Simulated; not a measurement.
Method: DFT PBE, scalar-relativistic, plane waves, PAW. All cells share a 420 eV cutoff and Γ-centred k meshes spaced at most about 0.3 Å⁻¹ (2π included). No spin polarisation.

All energies are static (0 K, no zero-point motion).

Two relaxed structures of NaH:

1. Space group R3m (No. 160), trigonal, a = 3.526 Å, c = 18.317 Å. Na on its first site is surrounded by 3 H at 2.25 Å and 3 H at 2.80 Å; Na on its second site is surrounded by 1 H at 2.15 Å and 3 H at 2.31 Å; H on its first site has 3 Na at 2.31 Å and 3 Na at 2.80 Å; H on its second site is surrounded by 4 Na at 2.15–2.25 Å.

2. Space group Fm-3m (No. 225), cubic, a = 4.832 Å. Na has 6 H at 2.42 Å; H has 6 Na at 2.42 Å.

Problem. Which form is favoured at zero pressure, and by what margin per atom?

Solution. Cell 2 is lower, by 74 meV/atom. Cell 1 has space group R3m (No. 160), 16.4 Å³/atom and a gap of 3.26 eV on its mesh; cell 2 has the rock salt type, space group Fm-3m (No. 225), 14.1 Å³/atom and a gap of 3.76 eV. Counting H atoms around Na (those within 1.25 times the shortest such distance or 1.15 times the sum of covalent radii; a plus sign parts nearer from farther groups; a slash parts the counts of unlike sites), cell 1 has Na 4/3+3 and cell 2 has Na 6. The denser one is the lower, and pressure would at first widen the difference. Origin: cell 1, invented; cell 2, reached from a cell as deposited in COD, among other starts. Shaken at random and relaxed again, cell 1 falls into a cell with space group P6_3/mmc (No. 194), 49 meV/atom lower, so it is a saddle point or a shallow minimum. Shaken at random and relaxed again, cell 2 came back. Checks on cell 2: no imaginary mode on a 4×4×4 q mesh.

Kohn–Sham gaps at this level usually fall short of measured ones. With hydrogen, zero-point motion can shift such differences by 10 meV/atom or more.
